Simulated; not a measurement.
# Relaxation of YSi2

Aim: in YSi2, a crystal from a database, its volume scaled a little, relax cell and atoms, then read levels, charges and fields where it ends.

Computed, not measured: unnamed code, DFT, PBE, no spin polarisation, plane waves, PAW.

Symmetry: P6/mmm, No. 191, hexagonal system. Conventional cell: a = 3.890 Å, b = 3.890 Å, c = 4.205 Å, α = 90.00°, β = 90.00°, γ = 120.00°. Y (site symmetry 6/mmm) has 12 Si at 3.08 Å as nearest neighbours. Around Si (site symmetry -6m2) lie 3 Si at 2.25 Å and 6 Y at 3.08 Å.

Coordinates:

```
CELL_PARAMETERS angstrom
3.88989 0.00000 0.00000
-1.94494 3.36875 0.00000
0.00000 0.00000 4.20474
ATOMIC_POSITIONS crystal
Y 0.00000 0.00000 0.00000
Si 0.33330 0.66670 0.50000
Si 0.66660 0.33330 0.50000
```

The first density is read from a saved solution for the starting cell.

The structure above is the start of the run; the results belong to its end.

| quantity | value |
| --- | --- |
| moves | 4 |
| energy gained | 72.9 meV/atom |
| largest move | 0.00 Å |
| space group (0.01 Å), before / after | P6/mmm / P6/mmm |
| cell | a = 4.105 Å, b = 4.105 Å, c = 3.954 Å, α = 90.00°, β = 90.00°, γ = 120.00° |
| volume | 19.23 Å³/atom (+4.7 %) |
| pressure at the end | 0.02 GPa |
| formation energy (elements from separate runs) | -0.54 eV/atom |
| character | metal |
| density of states, mean within 0.25 eV of the Fermi level | 1.9 per eV per cell |
| Bader charges | Y +1.53, Si -0.77 e |

What this shows: The volume grew by 4.7 %, and the atoms end where they began within the cell; the energy fell by 72.9 meV per atom. The shape changed more than that tells: the edges moved by +6, +6, -6 %. With 24 symmetry operations imposed, the end may be a saddle point towards distortions that break them. It is a metal; within 0.25 eV of the Fermi level the density of states averages 1.9 per eV per cell, mostly Si p (38 %), Y d (34 %) and Si s (18 %). Y loses most charge (+1.53 e on average) and Si gains most (-0.77 e). Against the elements' reference phases (Y hcp, Si diamond; separate runs with the same functional) the formation energy is -0.54 eV per atom, a bound cell by that test.

Q: Write an input and a launch command for the first run that leads to these results.

A: The one that was run. It is one of several that fit.

File input.yaml:

```yaml
crystal:
  lattice:
    - [3.889889, 0.0, 0.0]
    - [-1.944945, 3.368746, 0.0]
    - [0.0, 0.0, 4.204737]
  atoms:
    - { symbol: "Y", position: [0.0, 0.0, 0.0] }
    - { symbol: Si, position: [0.3333, 0.6667, 0.5] }
    - { symbol: Si, position: [0.6666, 0.3333, 0.5] }
  symmetry: { tolerance: 0.0003 }
kpoints:
  mp_grid: { grid: [10, 10, 8], shift: [0, 0, 0] }
magnetization:
  spin_polarized: false
scf:
  occupations: { method: fermi_dirac }
  lower_state_search: "off"
hamiltonian:
  pseudopotentials: { kind: paw }
  xc: pbe
basis:
  ecutwfc: 420
  fft_grid_basis: typed
relax:
  max_steps: 80
  cell: { p_target: 0.0 }
  f_tol: 0.03
output:
  forces: true
  stress: true
  eigenvalues: true
  bader: true
  populations: true
  elf: true
  write_potential: true
  volumetric_format: npy
  dos:
    e_range: [-12, 8]
    de: 0.05
    projected: { site_lists: { Si: [Si], "Y": ["Y"] } }
  write_density: true
checkpoint:
  read: saved_state
```

On the command line:

```console
dft run input.yaml --threads 2 --pin off --max-ram 2560MiB --backend cpu --events-out ev --progress --plain --runs-dir out
```

Timing: the run behind this (3 atoms in its input) took 14 s (wall time) on 2 threads of Arm Neoverse V2, with a peak memory of 0.37 GiB. The host was shared, so the time is rough. The program was a development build.
